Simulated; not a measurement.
Input of a run:

input.yaml

```yaml
crystal:
  lattice:
    - [3.955, 0.0, 0.0]
    - [0.0, 3.955, 0.0]
    - [0.0, 0.0, 3.955]
  atoms:
    - { symbol: Hg, position: [0.0, 0.0, 0.0] }
    - { symbol: Sr, position: [0.5, 0.5, 0.5] }
hamiltonian:
  xc: pbesol
  pseudopotentials: { kind: paw }
kpoints:
  mp_grid: { grid: [7, 7, 7] }
scf:
  occupations: { method: gaussian, width: 0.02 }
output:
  forces: true
  stress: true
  eigenvalues: true
```

Potentials or basis: built-in PAW.

The run is started by

```bash
$ dft run input.yaml --threads 2 --pin off --max-ram 5632MiB --backend cpu --events-out ev --progress --plain --runs-dir out
```

Question: Estimate the band gap on the k mesh.

Answer: None (metal or under the smearing width).

Question: Estimate the pressure.

Answer: -0.6 GPa.

Caveat: the PAW data sets come from PBE, with cores solved anew for the run's functional, which leaves a small shift of forces and pressure. The run has no spin-orbit coupling, so splittings on Hg are missing.

The PBEsol single point behind this (2 atoms in its input) took 0.95 s of wall time on 2 threads of Intel Xeon Platinum 8259CL (Skylake/Cascade Lake), with a peak memory of 0.37 GiB. The host was shared, and the program was a development build.
